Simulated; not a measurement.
A run of the program is set up as follows.

Contents of input.yaml:

```yaml
crystal:
  lattice:
    - [0.0, 2.731, 2.731]
    - [2.731, 0.0, 2.731]
    - [2.731, 2.731, 0.0]
  atoms:
    - { symbol: Ca, position: [0.0, 0.0, 0.0] }
    - { symbol: F, position: [0.75, 0.75, 0.75] }
    - { symbol: F, position: [0.25, 0.25, 0.25] }
kpoints:
  mp_grid: { grid: [8, 8, 8] }
  band_path:
    path:
      - [0.0, 0.0, 0.0]
      - [0.5, 0.0, 0.5]
      - [0.5, 0.25, 0.75]
      - [0.375, 0.375, 0.75]
      - [0.0, 0.0, 0.0]
      - [0.5, 0.5, 0.5]
      - [0.625, 0.25, 0.625]
      - [0.5, 0.25, 0.75]
    npoints: 12
scf:
  occupations: { method: fermi_dirac, width: 0.05 }
hamiltonian:
  xc: lda
  pseudopotentials: { kind: all_electron, lapw: { basis_error: 0.002 } }
output:
  forces: true
  stress: true
  eigenvalues: true
```

Potentials or basis: all-electron LAPW, scalar-relativistic.

Command:

```sh
$ dft run input.yaml --threads 2 --pin off --max-ram 6144MiB --backend cpu --events-out ev --progress --plain --runs-dir out
```

(1) What does it give for the band gap along the path?

(2) What does it give for the pressure?

(3) What does it give for the band gap on the k mesh?

Answers

(1) 6.91 eV, indirect (least direct gap 7.17 eV).

(2) -6.4 GPa.

(3) 6.91 eV, indirect (least direct gap 7.17 eV).

Run time: the LDA band structure behind this (3 atoms in its input) took 5.9 s of wall time on 2 threads of Arm Neoverse V2, with a peak memory of 0.26 GiB. The host was shared with other jobs. The program was a development build.
